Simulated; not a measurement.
# CoH: spin spirals

Is the ferromagnetic state of CoH stable against spirals with wavevectors from Γ to K? Methods of the runs shown: LAPW and crystal datasets. Companion runs by PAW are cited.

Computed with an electronic-structure code (DFT PBE, with the methods named in each step, unless a step's input says otherwise).

## Step 1: The starting structure

The structure is cubic, space group Fm-3m (No. 225). Conventional cell: a = 3.686 Å, b = 3.686 Å, c = 3.686 Å, α = 90.00°, β = 90.00°, γ = 90.00°. Co (site symmetry m-3m) has 6 H at 1.84 Å in its first shell of neighbours. H (site symmetry m-3m) has 6 Co at 1.84 Å in its first shell of neighbours.

As a file:

```cif
data_structure
_symmetry_space_group_name_H-M 'P 1'
_symmetry_Int_Tables_number 1
_cell_length_a 2.6063
_cell_length_b 2.6063
_cell_length_c 2.6063
_cell_angle_alpha 60.000
_cell_angle_beta 60.000
_cell_angle_gamma 60.000
_cell_volume 12.52
loop_
_atom_site_label
_atom_site_type_symbol
_atom_site_fract_x
_atom_site_fract_y
_atom_site_fract_z
_atom_site_occupancy
Co1 Co 0.00000 0.00000 0.00000 1
H1 H 0.50000 0.50000 0.50000 1
```

Atoms are numbered in the order of the input: Co1, H2.

## Step 2: Spiral at q = 0, LAPW

input.yaml reads:

```yaml
crystal:
  lattice:
    - [0.0, 1.84296171, 1.84296171]
    - [1.84296171, 0.0, 1.84296171]
    - [1.84296171, 1.84296171, 0.0]
  atoms:
    - { symbol: Co, position: [0.0, 0.0, 0.0], spin: 1.2, spin_axis: [1.0, 0.0, 0.0] }
    - { symbol: H, position: [0.5, 0.5, 0.5] }
magnetization:
  noncollinear: true
  spin_spiral: { q: [0.0, 0.0, 0.0] }
kpoints:
  mp_grid: { grid: [16, 16, 16] }
scf:
  occupations: { method: fermi_dirac, width: 0.05 }
  lower_state_search: "off"
hamiltonian:
  xc: pbe
  pseudopotentials: { kind: all_electron, lapw: { basis_error: 0.001 } }
output:
  eigenvalues: false
```

Run with:

```console
dft run input.yaml --threads 2 --pin off --max-ram 5120MiB --backend cpu --events-out ev --progress --plain --runs-dir out
```

Standard output, shortened:

```text
settings of this run that can trade accuracy for cost: output.eigenvalues: false. Do not mix this run's numbers with those of runs without the same settings; the input reference describes each key
LAPW: plane waves up to 9.188 Å⁻¹, error target 1.0e-3 eV per atom; small_component_spin mean_spin; H in spheres of 0.621 Å, 1 of its electrons in bands, Dirac shells []; Co in spheres of 1.222 Å, 17 of its electrons in bands, Dirac shells []
[...]
Pseudopotentials: kind: all_electron
Pseudopotential: Co, LAPW, valence charge 17, Koelling and Harmon's equation, gaussian nucleus
Pseudopotential: H, LAPW, valence charge 1, Koelling and Harmon's equation, gaussian nucleus
Functional definition: PBE
[...]
Crystal: 2 atoms, lattice volume = 12.519 Å³
Basis set: ecut = 321.6364766862137 eV, 169 PW (Γ), exchange–correlation at level 2
Bands: 26, of which v1, the nominal top of the filled ones, is band 18 counted from 1 (17 counted from 0)
Symmetry: 48 space group operations
k-points: 145 of 4096
Spin spiral: q = (0, 0, 0) of the reciprocal vectors; moments are told in the frame that turns with it, a site's in that at the site
[...]
Starting moments: Σ|m| = 1.2 μB on 1 of 2 sites
[...]
SCF iter   1: F=—  HF=-37933.387790 eV  |F-HF|=—  |Δ(HF+E_count)|=         —  Δρ=2.23e-2  dr2=5.21e-2  dr2_m=2.64e-3  ethr=2.89e-4  |M|=1.13e0 ∫|m|=1.20e0 μB  β_m=1.00  ⟨swp⟩=2.9  Hψ=27931  notcnv=0
[...]
the basis was enlarged: its passes take 6.2 MiB over the memory plan, 2 of 2 planned eigensolver slots
[...]
spin-set hold released at iteration 5 (site moments contracting): the magnetisation degrees of freedom join the quasi-Newton model from the next iteration; the mixer history was flushed
[...]
SCF iter  10: F=-37933.393632 eV  HF=-37933.393632 eV  |F-HF|=1.53e-10  |Δ(HF+E_count)|=   1.31e-8  Δρ=9.21e-7  dr2=4.13e-11  dr2_m=1.34e-11  ethr=1.76e-11  |M|=1.18e0 ∫|m|=1.31e0 μB  ⟨swp⟩=3.0  Hψ=10453  notcnv=0
[...]
SCF converged after 10 iterations
Magnetization: |M| = 1.1765 μB,  M = (+1.1765, +0.0000, +0.0000) μB
Absolute magnetization: 1.3118 μB (∫|m|)
  site 0: m = (+1.2333, +0.0000, +0.0000) μB, |m| = 1.2333 μB  (R = 1.22 Å)
  site 1: m = (-0.0105, -0.0000, +0.0000) μB, |m| = 0.0105 μB  (R = 0.62 Å)
Free energy (F): -37933.393632 eV
[...]
E sigma→0 (E₀):  -37933.388839 eV
Entropy (-TS):   -0.009588 eV (-4.794 meV/atom)
Fermi energy:    18.147870 eV
[...]
settings of this run that can trade accuracy for cost: output.eigenvalues: false. Do not mix this run's numbers with those of runs without the same settings; the input reference describes each key
```

Wall time 58 s (2 threads of Arm Neoverse V1, shared host); peak memory 0.56 GiB.

In short: moment of the cell in the turning frame 1.18 μB; moments (x, y, z) Co1 (1.23, 0.00, 0.00) μB.

## Step 3: Spiral at 0.167 of the way from Γ to K, LAPW

Changes to input.yaml since step 2:

```diff
@@ -10,5 +10,5 @@
   noncollinear: true
-  spin_spiral: { q: [0.0, 0.0, 0.0] }
+  spin_spiral: { q: [0.0625, 0.0625, 0.125] }
 kpoints:
-  mp_grid: { grid: [16, 16, 16] }
+  mp_grid: { grid: [16, 16, 16], shift: [0.5, 0.5, 0.0] }
 scf:
```

Run with:

```console
dft run input.yaml --threads 2 --pin off --max-ram 5120MiB --backend cpu --events-out ev --progress --plain --runs-dir out
```

Standard output, shortened:

```text
settings of this run that can trade accuracy for cost: output.eigenvalues: false. Do not mix this run's numbers with those of runs without the same settings; the input reference describes each key
LAPW: plane waves up to 9.188 Å⁻¹, error target 1.0e-3 eV per atom; small_component_spin mean_spin; H in spheres of 0.621 Å, 1 of its electrons in bands, Dirac shells []; Co in spheres of 1.222 Å, 17 of its electrons in bands, Dirac shells []
[...]
Pseudopotentials: kind: all_electron
Pseudopotential: Co, LAPW, valence charge 17, Koelling and Harmon's equation, gaussian nucleus
Pseudopotential: H, LAPW, valence charge 1, Koelling and Harmon's equation, gaussian nucleus
Functional definition: PBE
[...]
Crystal: 2 atoms, lattice volume = 12.519 Å³
Basis set: ecut = 321.6364766862137 eV, 169 PW (Γ), exchange–correlation at level 2
[...]
spin-set hold released at iteration 6 (site moments contracting): the magnetisation degrees of freedom join the quasi-Newton model from the next iteration; the mixer history was flushed
[...]
SCF iter  12: F=-37933.378273 eV  HF=-37933.378273 eV  |F-HF|=1.41e-9  |Δ(HF+E_count)|=   1.75e-8  Δρ=1.44e-6  dr2=1.54e-11  dr2_m=7.24e-11  ethr=4.18e-12  |M|=1.16e0 ∫|m|=1.29e0 μB  ⟨swp⟩=3.0  Hψ=49294  notcnv=0
[...]
SCF converged after 12 iterations
Magnetization: |M| = 1.1562 μB,  M = (+1.1562, -0.0000, +0.0000) μB
Absolute magnetization: 1.2918 μB (∫|m|)
  site 0: m = (+1.2171, -0.0000, +0.0000) μB, |m| = 1.2171 μB  (R = 1.22 Å)
  site 1: m = (-0.0101, +0.0000, +0.0000) μB, |m| = 0.0101 μB  (R = 0.62 Å)
Free energy (F): -37933.378273 eV
[...]
E sigma→0 (E₀):  -37933.372857 eV
Entropy (-TS):   -0.010832 eV (-5.416 meV/atom)
Fermi energy:    18.129523 eV
[...]
settings of this run that can trade accuracy for cost: output.eigenvalues: false. Do not mix this run's numbers with those of runs without the same settings; the input reference describes each key
```

Run time: 5.1 min. Hardware: 2 threads of Arm Neoverse V1, shared host; peak memory 1.4 GiB.

In short: moment of the cell in the turning frame 1.16 μB; moments (x, y, z) Co1 (1.22, 0.00, 0.00) μB.

## Step 4: Spiral at 0.5 of the way from Γ to K, LAPW

Changes to input.yaml since step 3:

```diff
@@ -10,3 +10,3 @@
   noncollinear: true
-  spin_spiral: { q: [0.0625, 0.0625, 0.125] }
+  spin_spiral: { q: [0.1875, 0.1875, 0.375] }
 kpoints:
```

Run with:

```console
dft run input.yaml --threads 2 --pin off --max-ram 5120MiB --backend cpu --events-out ev --progress --plain --runs-dir out
```

Standard output, shortened:

```text
settings of this run that can trade accuracy for cost: output.eigenvalues: false. Do not mix this run's numbers with those of runs without the same settings; the input reference describes each key
LAPW: plane waves up to 9.188 Å⁻¹, error target 1.0e-3 eV per atom; small_component_spin mean_spin; H in spheres of 0.621 Å, 1 of its electrons in bands, Dirac shells []; Co in spheres of 1.222 Å, 17 of its electrons in bands, Dirac shells []
[...]
Pseudopotentials: kind: all_electron
Pseudopotential: Co, LAPW, valence charge 17, Koelling and Harmon's equation, gaussian nucleus
Pseudopotential: H, LAPW, valence charge 1, Koelling and Harmon's equation, gaussian nucleus
Functional definition: PBE
[...]
Crystal: 2 atoms, lattice volume = 12.519 Å³
Basis set: ecut = 321.6364766862137 eV, 169 PW (Γ), exchange–correlation at level 2
[...]
spin-set hold released at iteration 7 (site moments contracting): the magnetisation degrees of freedom join the quasi-Newton model from the next iteration; the mixer history was flushed
[...]
SCF iter  13: F=-37933.304481 eV  HF=-37933.304481 eV  |F-HF|=2.28e-9  |Δ(HF+E_count)|=   7.03e-8  Δρ=3.82e-6  dr2=5.88e-10  dr2_m=4.61e-10  ethr=8.48e-12  |M|=9.62e-1 ∫|m|=1.10e0 μB  ⟨swp⟩=3.0  Hψ=49360  notcnv=0
[...]
SCF converged after 13 iterations
Magnetization: |M| = 0.9616 μB,  M = (+0.9616, -0.0000, +0.0000) μB
Absolute magnetization: 1.0977 μB (∫|m|)
  site 0: m = (+1.0455, -0.0000, +0.0000) μB, |m| = 1.0455 μB  (R = 1.22 Å)
  site 1: m = (-0.0064, +0.0000, +0.0000) μB, |m| = 0.0064 μB  (R = 0.62 Å)
Free energy (F): -37933.304481 eV
[...]
E sigma→0 (E₀):  -37933.297459 eV
Entropy (-TS):   -0.014046 eV (-7.023 meV/atom)
Fermi energy:    18.044907 eV
[...]
settings of this run that can trade accuracy for cost: output.eigenvalues: false. Do not mix this run's numbers with those of runs without the same settings; the input reference describes each key
```

Wall time 5.7 min (2 threads of Arm Neoverse V1, shared host); peak memory 1.4 GiB.

Result: moment of the cell in the turning frame 0.96 μB; moments (x, y, z) Co1 (1.05, 0.00, 0.00) μB.

[end of part 1 of 2]
